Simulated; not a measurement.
# HgSe (F-43m): further runs

The runs below take HgSe through single point, relaxation of cell and atoms, relaxation of the atoms, with PBE, B88-PBE, PBE+D3(BJ)+ATM.

All numbers are computed with an electronic-structure code; they aren't measurements. Logs are shortened: lines on timing, memory, paths and dates and some standing lists are left out, and cuts for length are marked.

## Step 1: The structure

The structure is cubic, space group F-43m (No. 216). The conventional cell has a = 6.078 Å, b = 6.078 Å, c = 6.078 Å, α = 90.00°, β = 90.00°, γ = 90.00°. Around Hg (site symmetry -43m) lie 4 Se at 2.63 Å. Around Se (site symmetry -43m) lie 4 Hg at 2.63 Å.

## Step 2: Single point, PBE

Input file input.yaml:

```yaml
crystal:
  lattice:
    - [0.0, 3.039, 3.039]
    - [3.039, 0.0, 3.039]
    - [3.039, 3.039, 0.0]
  atoms:
    - { symbol: Hg, position: [0.0, 0.0, 0.0] }
    - { symbol: Se, position: [0.75, 0.75, 0.75] }
kpoints:
  mp_grid: { grid: [5, 5, 5] }
scf:
  occupations: { method: fermi_dirac, width: 0.02 }
hamiltonian:
  xc: pbe
  pseudopotentials: { kind: all_electron, lapw: { basis_error: 0.002 } }
output:
  forces: true
  stress: true
  eigenvalues: true
```

Potentials or basis: all-electron LAPW, scalar-relativistic.

Run with:

```sh
> dft run input.yaml --threads 1 --pin off --max-ram 2560MiB --backend cpu --events-out ev --progress --plain --runs-dir out
```

Standard output:

```text
Warning: RAYON_NUM_THREADS=1 ignored (pool sized by the plan → 1); use --threads N
LAPW: plane waves up to 8.202 Å⁻¹, error target 2.0e-3 eV per atom; small_component_spin mean_spin; Se in spheres of 1.253 Å, 24 of its electrons in bands, Dirac shells []; Hg in spheres of 1.379 Å, 44 of its electrons in bands, Dirac shells [] (how accurate: hamiltonian.pseudopotentials.lapw.basis_error, Limitations)
Engine: dft, x86_64-unknown-linux-gnu
Pseudopotentials: kind: all_electron
Pseudopotential: Hg, LAPW, valence charge 44, lapw/all_electron/scalar/gaussian/Hg, Koelling and Harmon's equation, gaussian nucleus
Pseudopotential: Se, LAPW, valence charge 24, lapw/all_electron/scalar/gaussian/Se, Koelling and Harmon's equation, gaussian nucleus
Functional definition: PBE
  parameter kappa = 0.804
  parameter beta = 0.06672455060314922
  exchange = pbe_x(kappa = kappa, mu = beta*pi^2/3)
  correlation = pbe_c(beta = beta)
Crystal: 2 atoms, lattice volume = 56.133 Å³
Basis set: ecut = 256.30106593717784 eV, 531 PW (Γ), exchange–correlation at level 2
Bands: 41, of which v1, the nominal top of the filled ones, is band 34 counted from 1 (33 counted from 0)
Symmetry: 24 space group operations
Space group: F-43m (ITA 216), of the structure as read, at distance tolerance 3.8e-5 Å
k-points: 10 of 125 (time reversal used)
Non-local potential: Hg, projectors of the file, none
Non-local potential: Se, projectors of the file, none
Initial density: superposition of atomic densities (chi_scale 0.1, normalization cell, long waves kept (reshape's long-wave potential 0.00 eV rms))
Initial wavefunctions: plane waves of lowest kinetic energy (no species holds an atomic orbital)
Functional: x = pbe(κ = 0.804, μ = 0.2195149727645171), c = pbe(β = 0.06672455060314922)
iter 1 solved again at ethr=1.10e-3 eV; its pass at ethr=1.00e-1 eV (dr2=7.49e-1 eV) is discarded
SCF iter   1: F=—  HF=-599956.167153 eV  |F-HF|=—  |Δ(HF+E_count)|=         —  Δρ=2.59e-2  dr2=7.50e-1  ethr=1.10e-3  ⟨swp⟩=2.1  Hψ=2530  notcnv=0
preconditioner: auto → none  [insulator: Δε(μ)=1.095 eV  Ē_g=13.339 eV  σ=0.020 eV  W_gap=0.67  n_scr=14 (ndim 8)  ℏωp=21.0 eV  f_vac=0.332  D(μ)=0.53/eV (n_scr^D=0)  ε∞_Penn≈3.5]
iter 2 solved again at ethr=4.05e-5 eV; its pass at ethr=1.10e-3 eV (dr2=2.76e-2 eV) is discarded
SCF iter   2: F=—  HF=-599955.898186 eV  |F-HF|=—  |Δ(HF+E_count)|=   2.69e-1  Δρ=6.99e-3  dr2=2.76e-2  ethr=4.05e-5  ⟨swp⟩=2.0  Hψ=2168  notcnv=0
SCF iter   3: F=—  HF=-599955.854130 eV  |F-HF|=—  |Δ(HF+E_count)|=   4.41e-2  Δρ=4.07e-3  dr2=8.18e-3  ethr=4.05e-5  ⟨swp⟩=2.2  Hψ=1262  notcnv=0
SCF iter   4: F=—  HF=-599955.853900 eV  |F-HF|=—  |Δ(HF+E_count)|=   2.30e-4  Δρ=1.18e-3  dr2=5.96e-4  ethr=1.20e-5  ⟨swp⟩=2.0  Hψ=1246  notcnv=0
SCF iter   5: F=—  HF=-599955.853965 eV  |F-HF|=—  |Δ(HF+E_count)|=   6.53e-5  Δρ=1.56e-4  dr2=7.51e-6  ethr=8.77e-7  ⟨swp⟩=2.1  Hψ=1195  notcnv=0
SCF iter   6: F=—  HF=-599955.853972 eV  |F-HF|=—  |Δ(HF+E_count)|=   6.53e-6  Δρ=3.96e-5  dr2=7.49e-7  ethr=1.10e-8  ⟨swp⟩=3.0  Hψ=1210  notcnv=0
SCF iter   7: F=-599955.853973 eV  HF=-599955.853973 eV  |F-HF|=8.65e-8  |Δ(HF+E_count)|=   1.31e-6  Δρ=8.87e-6  dr2=2.98e-8  ethr=1.10e-9  ⟨swp⟩=3.0  Hψ=1250  notcnv=0
SCF 1 converged in 7 iterations: F = -599955.853973 eV  dr2 = 2.98e-8
SCF converged after 7 iterations
Free energy (F): -599955.853973 eV
Harris-Foulkes:  -599955.853973 eV  (|F-HF|=8.65e-8)
Internal energy: -599955.853362 eV  (E = F + TS)
E sigma→0 (E₀):  -599955.853667 eV
Entropy (-TS):   -0.000611 eV (-0.306 meV/atom)
Fermi energy:    10.494186 eV
--- Per-component energies (eV) ---
  E_band       = -6517.955948
  E_kinetic    = 678426.574791
  E_xc         = -12532.011876
  E_electrostatic = -1265850.416277  (all electrons and nuclei)
  E_smearing   = -0.000611  (= −TS)
  E_closure    = 0.000000  (closes the sum)
  E_atoms      = -599951.844418  (free atoms, spherical and without spin; not in F)
  Σ components = -599955.853973   (vs F -599955.853973, Δ=0.00e0)
  Basis errors (estimates in eV, not in F): energy 8.5e-4 per atom: plane waves 7.7e-4 (4.6e-4 summed), levels above the bands 2.3e-258, relativity 1.3e-7, radial functions 7.1e-5, core shells 2.9e-8; eigenvalues (radial functions only) 2.9e-6; not estimated: angular momenta, meshes, grids; target (lapw.basis_error) 2.0e-3; muffin-tin radii Se 1.253 Å, Hg 1.379 Å
--- Forces (eV/Å), atoms counted from 1 ---
  atom   1  Hg     0.00000000    -0.00000000     0.00000000
  atom   2  Se    -0.00000000     0.00000000     0.00000000
  max |Σ_I F_I| component: 3.70e-17 eV/Å
--- Stress (GPa, compression-positive) ---
        4.852403      -0.000000       0.000000
       -0.000000       4.852403       0.000000
        0.000000       0.000000       4.852403
  P = ⅓ Tr σ = 4.8524 GPa (48.524 kbar)
--- Band table (eV; the first three rows and the last of 10) ---
  k-point 0: bands = ["-334.2471", "-334.2471", "-334.2444", "-334.2444", "-334.2444", "-197.3435", "-136.8102", "-136.8102", "-136.8102", "-104.0143", "-81.9464", "-81.9464", "-81.9464", "-81.9449", "-81.9449", "-81.9449", "-81.9432", "-52.4800", "-52.4800", "-52.4800", "-37.0232", "-37.0232", "-37.0232", "-37.0199", "-37.0199", "-2.9949", "3.2926", "3.2926", "3.2926", "4.0384", "4.0384", "9.5465", "10.4803", "10.4803", "10.4803", "15.9719", "15.9719", "15.9719", "18.9980", "21.8388", "21.8388"]
  k-point 1: bands = ["-334.2471", "-334.2471", "-334.2444", "-334.2444", "-334.2444", "-197.3435", "-136.8102", "-136.8102", "-136.8102", "-104.0143", "-81.9464", "-81.9464", "-81.9464", "-81.9449", "-81.9449", "-81.9449", "-81.9432", "-52.4801", "-52.4800", "-52.4800", "-37.0232", "-37.0232", "-37.0232", "-37.0199", "-37.0199", "-2.8349", "3.3628", "3.3628", "3.3863", "4.0370", "4.0370", "7.8010", "10.1159", "10.1159", "11.4334", "15.6316", "16.4338", "16.4338", "20.2154", "20.6391", "20.6391"]
  k-point 2: bands = ["-334.2471", "-334.2471", "-334.2444", "-334.2444", "-334.2444", "-197.3435", "-136.8102", "-136.8102", "-136.8102", "-104.0143", "-81.9464", "-81.9464", "-81.9464", "-81.9449", "-81.9449", "-81.9449", "-81.9432", "-52.4803", "-52.4800", "-52.4800", "-37.0233", "-37.0232", "-37.0232", "-37.0198", "-37.0198", "-2.5616", "3.4533", "3.4533", "3.9593", "4.0738", "4.0738", "5.6047", "9.5883", "9.5883", "11.6118", "16.7404", "16.7404", "17.0523", "19.6445", "21.5671", "21.5671"]
  k-point 9: bands = ["-334.2471", "-334.2471", "-334.2444", "-334.2444", "-334.2444", "-197.3435", "-136.8102", "-136.8102", "-136.8102", "-104.0143", "-81.9464", "-81.9464", "-81.9464", "-81.9449", "-81.9449", "-81.9449", "-81.9432", "-52.4803", "-52.4802", "-52.4801", "-37.0233", "-37.0232", "-37.0231", "-37.0198", "-37.0198", "-2.3933", "3.5659", "3.6259", "3.8902", "4.0632", "4.4037", "5.4774", "7.7753", "8.4922", "13.8028", "15.2900", "16.5136", "18.9421", "19.7376", "22.0923", "23.4907"]
```

It took 6 s on 1 thread of AMD EPYC 7R13 (Zen 3), shared host; peak memory 0.3 GiB.

Results:

```
Free energy            : -599955.8540 eV
Pressure               : 4.9 GPa
Band gap on the k mesh : none (metal or under the smearing width)
```

Caveat: the k mesh is thin for a metal, which can move the energy by tens of meV per atom. The run has no spin-orbit coupling, so splittings on Hg are missing.

## Step 3: Relaxation of cell and atoms, B88-PBE (volume scaled by 0.92)

Input file input.yaml:

```yaml
crystal:
  lattice:
    - [0.0, 2.9556974429, 2.9556974429]
    - [2.9556974429, 0.0, 2.9556974429]
    - [2.9556974429, 2.9556974429, 0.0]
  atoms:
    - { symbol: Hg, position: [0.0, 0.0, 0.0] }
    - { symbol: Se, position: [0.75, 0.75, 0.75] }
kpoints:
  mp_grid: { grid: [8, 8, 8] }
scf:
  occupations: { method: fermi_dirac, width: 0.15 }
hamiltonian:
  xc: { exchange: b88, correlation: pbe }
  pseudopotentials:
    kind: all_electron
    lapw: { basis_error: 0.0005 }
    dirac_shells: { Hg: ["4p", "4d"], Se: ["3p"] }
output:
  forces: true
  stress: true
relax:
  f_tol: 0.02
  max_steps: 60
  cell: {}
```

Potentials or basis: all-electron LAPW, inner shells corrected to Dirac's equation.

Run with:

```sh
> dft run input.yaml --threads 1 --pin off --max-ram 2560MiB --backend cpu --events-out ev --progress --plain --runs-dir out
```

Standard output:

```text
Warning: RAYON_NUM_THREADS=1 ignored (pool sized by the plan → 1); use --threads N
The last accepted step is kept in <dir> (removed where the run ends without a failure and the disk answers)
LAPW: plane waves up to 9.539 Å⁻¹, error target 5.0e-4 eV per atom; small_component_spin mean_spin; Se in spheres of 1.195 Å, 24 of its electrons in bands, Dirac shells [2p, 3p]; Hg in spheres of 1.288 Å, 44 of its electrons in bands, Dirac shells [2p, 3p, 4p, 3d, 4d] (how accurate: hamiltonian.pseudopotentials.lapw.basis_error, Limitations)
band count auto-derived: 42 (N_el = 68.0; filled up to band 34; 41 by the electrons, moments and atoms)
[... 2 set-up lines as earlier in the session ...]
Pseudopotential: Hg, LAPW, valence charge 44, lapw/all_electron/scalar/gaussian/Hg, Koelling and Harmon's equation with Dirac's for 2p 3p 4p 3d 4d, gaussian nucleus
Pseudopotential: Se, LAPW, valence charge 24, lapw/all_electron/scalar/gaussian/Se, Koelling and Harmon's equation with Dirac's for 2p 3p, gaussian nucleus
Functional definition: unnamed
  exchange = b88_x
  correlation = pbe_c
Crystal: 2 atoms, lattice volume = 51.643 Å³
Basis set: ecut = 346.70168399906277 eV, 749 PW (Γ), exchange–correlation at level 2
[... 79 lines left out ...]
  E_closure    = 0.000000  (closes the sum)
  E_atoms      = -601075.540422  (free atoms, spherical and without spin; not in F)
  Σ components = -601079.318761   (vs F -601079.318761, Δ=0.00e0)
  Basis errors (estimates in eV, not in F): energy 1.7e-4 per atom: plane waves 1.6e-4 (9.3e-5 summed), levels above the bands 2.0e-33, relativity 1.2e-7, radial functions 1.5e-5, core shells 4.2e-8; eigenvalues (radial functions only) 2.1e-7; not estimated: angular momenta, meshes, grids; target (lapw.basis_error) 5.0e-4; muffin-tin radii Se 1.266 Å, Hg 1.364 Å
--- Forces (eV/Å), atoms counted from 1 ---
  atom   1  Hg     0.00000000     0.00000000    -0.00000000
  atom   2  Se    -0.00000000     0.00000000     0.00000000
  max |Σ_I F_I| component: 4.16e-17 eV/Å
--- Stress (GPa, compression-positive) ---
       -0.004058      -0.000000       0.000000
       -0.000000      -0.004058      -0.000000
        0.000000      -0.000000      -0.004058
  P = ⅓ Tr σ = -0.0041 GPa (-0.041 kbar)
--- Relaxed structure (4 steps of the walk, 4 accepted, 1 SCFs on fresh bases) ---
  F+E_penalty+E_count = -601079.31876125 eV   max|allowed force component| = 1.133e-16 eV/Å   (the final SCF, on the basis selected at the relaxed cell)
  cell:  # Å, volume = 61.3263 Å³
    - [7.435001936839418e-33, 3.129960999295479, 3.129960999295479]
    - [3.129960999295479, 1.948767745453453e-32, 3.129960999295479]
    - [3.129960999295479, 3.129960999295479, -3.078428884643835e-34]
  atoms:
    - { symbol: Hg, position: [-4.365714311656307e-33, 5.5385927834445686e-33, 1.5421179906845665e-33] }
    - { symbol: Se, position: [0.75, 0.75, 0.75] }
```

Run time: 69 s. Hardware: 1 thread of AMD EPYC 7R13 (Zen 3), shared host; peak memory 0.42 GiB.

Results:

```
Free energy                            : -601079.3188 eV
Relaxed volume                         : 30.66 Å³/atom
Relaxed cell                           : a = 4.426 Å, b = 4.426 Å, c = 4.426 Å, α = 60.00°, β = 60.00°, γ = 60.00°
Space group after relaxing (to 0.05 Å) : F-43m (No. 216)
Energy gained by relaxing              : 142.4 meV/atom
Ionic steps                            : 5
Pressure after relaxing                : 0.0 GPa
```

The path:
```tsv
step	energy change (eV)	largest force (eV/Å)	volume (Å³)
1	0.0000	0.0000	51.64
2	-0.2778	0.0000	59.57
3	-0.2842	0.0000	60.81
4	-0.2848	0.0000	61.33
5	-0.2848	0.0000	61.33
```

Final structure:
```xyz
2
Lattice="0.0000 3.1300 3.1300 3.1300 0.0000 3.1300 3.1300 3.1300 0.0000" Properties=species:S:1:pos:R:3 pbc="T T T"
Hg    0.0000    0.0000    0.0000
Se    4.6949    4.6949    4.6949
```

## Step 4: Single point, PBE

Input file input.yaml:

```yaml
crystal:
  lattice:
    - [0.0, 3.039, 3.039]
    - [3.039, 0.0, 3.039]
    - [3.039, 3.039, 0.0]
  atoms:
    - { symbol: Hg, position: [0.0, 0.0, 0.0] }
    - { symbol: Se, position: [0.75, 0.75, 0.75] }
kpoints:
  mp_grid: { grid: [6, 6, 6] }
scf:
  occupations: { method: fermi_dirac, width: 0.02 }
hamiltonian:
  xc: pbe
  pseudopotentials: { kind: all_electron, lapw: { basis_error: 0.002 } }
output:
  forces: true
  stress: true
  eigenvalues: true
```

Potentials or basis: all-electron LAPW, scalar-relativistic.

Run with:

```sh
> dft run input.yaml --threads 1 --pin off --max-ram 2560MiB --backend cpu --events-out ev --progress --plain --runs-dir out
```

Wall time 12 s (1 thread of Arm Neoverse V2, shared host); peak memory 0.27 GiB.

It converged, with:

```yaml
Free_energy: -599955.8678 eV
Pressure: 4.8 GPa
Band_gap_on_the_k_mesh: none (metal or under the smearing width)
```

Levels at points of the mesh, in eV from the Fermi level:
```csv
k point,band 32,band 33,band 34,band 35,band 36,band 37
"(0.00, 0.00, 0.00)",-0.94,-0.01,-0.01,-0.01,5.48,5.48
"(0.00, 0.00, -0.50)",-5.54,-0.99,-0.99,1.11,6.25,6.25
"(0.00, -0.50, -0.50)",-5.11,-2.32,-2.32,2.78,2.99,8.44
```

Caveat: the k mesh is thin for a metal, which can move the energy by tens of meV per atom.

## Step 5: Single point, PBE

Edit input.yaml of step 4 so:

```diff
@@ -11,6 +11,6 @@
 scf:
-  occupations: { method: fermi_dirac, width: 0.02 }
+  occupations: { method: fermi_dirac, width: 0.04 }
 hamiltonian:
   xc: pbe
-  pseudopotentials: { kind: all_electron, lapw: { basis_error: 0.002 } }
+  pseudopotentials: { kind: all_electron, lapw: { basis_error: 0.003 } }
 output:
```

Run with:

```sh
> dft run input.yaml --threads 1 --pin off --max-ram 2560MiB --backend cpu --events-out ev --progress --plain --runs-dir out
```

Wall time 9.7 s (1 thread of Arm Neoverse V2, shared host); peak memory 0.26 GiB.

Results (log left out):

```
Free energy            : -599955.8675 eV
Pressure               : 4.8 GPa
Band gap on the k mesh : none (metal or under the smearing width)
```

Levels at points of the mesh, in eV from the Fermi level:
```csv
k point,band 32,band 33,band 34,band 35,band 36,band 37
"(0.00, 0.00, 0.00)",-0.96,-0.03,-0.03,-0.03,5.47,5.47
"(0.00, 0.00, -0.50)",-5.55,-1.01,-1.01,1.09,6.24,6.24
"(0.00, -0.50, -0.50)",-5.12,-2.34,-2.34,2.77,2.97,8.43
```

Caveat: the k mesh is thin for a metal, which can move the energy by tens of meV per atom. The run has no spin-orbit coupling, so splittings on Hg are missing.

## Step 6: Relaxation of the atoms, PBE+D3(BJ)+ATM, collinear spin, random start, moments held on the sites (cell strained at random at fixed volume)

Input file input.yaml:

```yaml
crystal:
  lattice:
    - [-0.057021, 3.042815, 3.019447]
    - [3.012321, -0.073098, 3.035524]
    - [2.962972, 3.009543, -0.023749]
  atoms:
    - { symbol: Hg, position: [0.0, 0.0, 0.0], spin: -0.17 }
    - { symbol: Se, position: [0.75, 0.75, 0.75] }
kpoints:
  mp_grid: { grid: [6, 6, 6] }
scf:
  occupations: { method: fermi_dirac, width: 0.05 }
hamiltonian:
  xc: pbe
  dispersion: d3bjatm
  pseudopotentials:
    kind: all_electron
    lapw: { basis_error: 0.002 }
    nuclear_model: point
magnetization:
  spin_polarized: true
  spin_locking: { lock_spins: true }
output:
  forces: true
  stress: true
relax:
  f_tol: 0.01
  max_steps: 60
```

Potentials or basis: all-electron LAPW, point nuclei.

Run with:

```sh
> dft run input.yaml --threads 1 --pin off --max-ram 2560MiB --backend cpu --events-out ev --progress --plain --runs-dir out
```

It took 9.6 min on 1 thread of Arm Neoverse V2, shared host; peak memory 0.79 GiB.

The run converged. Its results:

* Free energy: -600085.1434 eV
* Energy gained by relaxing: 4.0 meV/atom
* Ionic steps: 4
* Net moment: -0.01 μB per cell
* Absolute moment: 0.33 μB per cell
* Site moments: Hg -0.17; Se +0.06 μB

The path:
```tsv
step	energy change (eV)	largest force (eV/Å)
1	0.0000	0.2524
2	-0.0075	0.0588
3	-0.0080	0.0019
4	-0.0080	0.0019
```

Final structure:
```
Hg Se
1.0
    -0.05702    3.04282    3.01945
     3.01232   -0.07310    3.03552
     2.96297    3.00954   -0.02375
Hg Se
1 1
Direct
  0.00350 0.00632 0.99741
  0.74650 0.74368 0.75259
```

Caveat: the SCF stop doesn't bound the stress; each atom's moment is held at its typed value, so this isn't a free magnetic state; the starting moments weren't kept. Spin-orbit coupling is left out, which matters for the levels of Hg.

## Step 7: Summary

| task | level | potentials or basis | spin | cell | k mesh | cutoff (eV) | smearing | moments locked | basis error allowed | gap on the mesh (eV) | pressure (GPa) |
| --- | --- | --- | --- | --- | --- | --- | --- | --- | --- | --- | --- |
| single point | PBE | all-electron LAPW, scalar-relativistic | off | as given | 5 × 5 × 5 | 256 | fermi-dirac 0.02 eV | - | 0.002 eV/atom | none | 4.9 |
| relaxation of cell and atoms | B88-PBE | all-electron LAPW, inner shells corrected to Dirac's equation | off | relaxed from: volume scaled by 0.92 | 8 × 8 × 8 | - | fermi-dirac 0.15 eV | - | 0.0005 eV/atom | - | 0.0 |
| single point | PBE | all-electron LAPW, scalar-relativistic | off | as given | 6 × 6 × 6 | 256 | fermi-dirac 0.02 eV | - | 0.002 eV/atom | none | 4.8 |
| single point | PBE | all-electron LAPW, scalar-relativistic | off | as given | 6 × 6 × 6 | 244 | fermi-dirac 0.04 eV | - | 0.003 eV/atom | none | 4.8 |
| relaxation of the atoms | PBE+D3(BJ)+ATM | all-electron LAPW, point nuclei | collinear, random start, moments held on the sites | atoms relaxed from: cell strained at random at fixed volume | 6 × 6 × 6 | - | fermi-dirac 0.05 eV | each atom's moment, at its start value | 0.002 eV/atom | - | - |

Caveats: the k mesh is thin for a metal, which can move the energy by tens of meV per atom (some runs); the SCF stop doesn't bound the stress (some runs); each atom's moment is held at its typed value, so this isn't a free magnetic state (some runs); the starting moments weren't kept (some runs).

Compare energies only between runs with the same functional and basis.
